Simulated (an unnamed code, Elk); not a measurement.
# Where the states of EuZn lie

```cif
data_structure
_symmetry_space_group_name_H-M 'P 1'
_symmetry_Int_Tables_number 1
_cell_length_a 3.7412
_cell_length_b 3.7412
_cell_length_c 3.7412
_cell_angle_alpha 90.000
_cell_angle_beta 90.000
_cell_angle_gamma 90.000
_cell_volume 52.36
loop_
_atom_site_label
_atom_site_type_symbol
_atom_site_fract_x
_atom_site_fract_y
_atom_site_fract_z
_atom_site_occupancy
Eu1 Eu 0.00000 0.00000 0.00000 1
Zn1 Zn 0.50000 0.50000 0.50000 1
```

The runs use the primitive cell with vectors (3.741, 0.000, 0.000), (0.000, 3.741, 0.000), (0.000, 0.000, 3.741) Å, to which the k mesh refers.

Structure from Materials Project entry mp-1261 (possibly hypothetical), not relaxed further.

Where the f shell is localised, expect the real compound to differ from this run without U.

Runs of this kind can end on a higher state of the open shell or of the magnetic order, so this needn't be the ground state of the method.

Spin–orbit coupling is left out, though it moves levels of the heavy atoms by tenths of an eV or more.

The calculation used DFT, PBE, all-electron APW+lo, Dirac cores, scalar-relativistic bands in Elk 11.2.3 with local patches.

Settings: a Γ-centred 8×8×8 k mesh, Fermi–Dirac smearing of 0.0272 eV, R·Kmax = 8 on the mean sphere radius, lmax = 10, spin-polarised from start moments Eu1 up, ending with a cell moment of 7.17 μB; the unnamed code's LAPW agrees with Elk's plain run of this crystal in finding no gap and within 0.2 μB a magnetic atom in the moment (where the two part, Elk's levels and gaps are left out).

States per eV and cell, averaged over 0.4 eV, from -7.4 to 5.9 eV, with energies (bin centres) from the Fermi level; empty bins are left out. The partial columns, the largest 4 alone, are parts inside the muffin-tin spheres by angular momentum, or the part between the spheres (interstitial), summed over atoms of an element and both spins.

| E (eV) | spin-up | spin-down | Eu f | Zn d | interstitial | Eu d |
| --- | --- | --- | --- | --- | --- | --- |
| -7.4 | 1.74 | 1.14 | 0.00 | 2.76 | 0.10 | 0.01 |
| -7.0 | 8.65 | 8.65 | 0.01 | 16.73 | 0.50 | 0.02 |
| -6.6 | 2.60 | 3.19 | 0.00 | 5.61 | 0.15 | 0.01 |
| -6.2 | 0.06 | 0.01 | 0.00 | 0.00 | 0.04 | 0.00 |
| -5.8 | 0.11 | 0.06 | 0.00 | 0.00 | 0.10 | 0.00 |
| -5.4 | 0.15 | 0.11 | 0.00 | 0.00 | 0.15 | 0.00 |
| -5.0 | 0.21 | 0.16 | 0.00 | 0.00 | 0.20 | 0.00 |
| -4.7 | 0.31 | 0.22 | 0.00 | 0.01 | 0.28 | 0.01 |
| -4.3 | 0.57 | 0.33 | 0.00 | 0.01 | 0.46 | 0.03 |
| -3.9 | 0.72 | 0.67 | 0.01 | 0.02 | 0.67 | 0.08 |
| -3.5 | 0.31 | 0.69 | 0.01 | 0.01 | 0.47 | 0.08 |
| -3.1 | 0.11 | 0.23 | 0.00 | 0.00 | 0.16 | 0.03 |
| -2.7 | 0.07 | 0.09 | 0.00 | 0.00 | 0.08 | 0.02 |
| -2.3 | 0.11 | 0.04 | 0.00 | 0.00 | 0.09 | 0.01 |
| -2.0 | 0.21 | 0.07 | 0.01 | 0.00 | 0.17 | 0.02 |
| -1.6 | 0.53 | 0.15 | 0.06 | 0.01 | 0.38 | 0.07 |
| -1.2 | 1.21 | 0.28 | 0.28 | 0.01 | 0.74 | 0.17 |
| -0.8 | 5.93 | 0.67 | 5.14 | 0.02 | 0.92 | 0.20 |
| -0.4 | 11.42 | 0.95 | 10.68 | 0.03 | 1.07 | 0.25 |
| 0.0 | 1.97 | 0.63 | 1.32 | 0.02 | 0.73 | 0.26 |
| 0.4 | 1.17 | 0.61 | 0.18 | 0.03 | 0.88 | 0.39 |
| 0.7 | 0.72 | 0.70 | 0.07 | 0.02 | 0.73 | 0.35 |
| 1.1 | 0.35 | 0.73 | 0.03 | 0.02 | 0.55 | 0.31 |
| 1.5 | 1.15 | 0.48 | 0.06 | 0.03 | 0.76 | 0.58 |
| 1.9 | 1.18 | 0.51 | 0.08 | 0.03 | 0.76 | 0.55 |
| 2.3 | 1.06 | 1.38 | 0.12 | 0.03 | 1.09 | 0.85 |
| 2.7 | 0.90 | 1.27 | 0.14 | 0.03 | 0.93 | 0.74 |
| 3.1 | 0.70 | 1.32 | 0.25 | 0.03 | 0.81 | 0.64 |
| 3.4 | 1.07 | 1.12 | 0.52 | 0.05 | 0.73 | 0.72 |
| 3.8 | 0.76 | 4.62 | 3.83 | 0.05 | 0.75 | 0.64 |
| 4.2 | 0.67 | 8.90 | 8.12 | 0.05 | 0.67 | 0.60 |
| 4.6 | 0.57 | 4.52 | 3.67 | 0.05 | 0.55 | 0.67 |
| 5.0 | 0.54 | 1.27 | 0.50 | 0.04 | 0.47 | 0.64 |
| 5.4 | 0.72 | 0.87 | 0.20 | 0.03 | 0.45 | 0.69 |
| 5.8 | 0.76 | 0.68 | 0.12 | 0.02 | 0.41 | 0.67 |

Task: Which of the resolved shells contributes most within 0.3 eV of the Fermi level?

Result: Eu f, with 41 % of all states there; Eu d follows with 13 %.

Task: Where is the centre of the filled Eu f states between -15 eV and the top of the filled states?

Result: -0.51 eV from the Fermi level.

Wall times with 2 atoms in the input: unnamed code, 38 s, on one thread (processor not recorded). Time covers all that its run computed. The unnamed code was a development build.
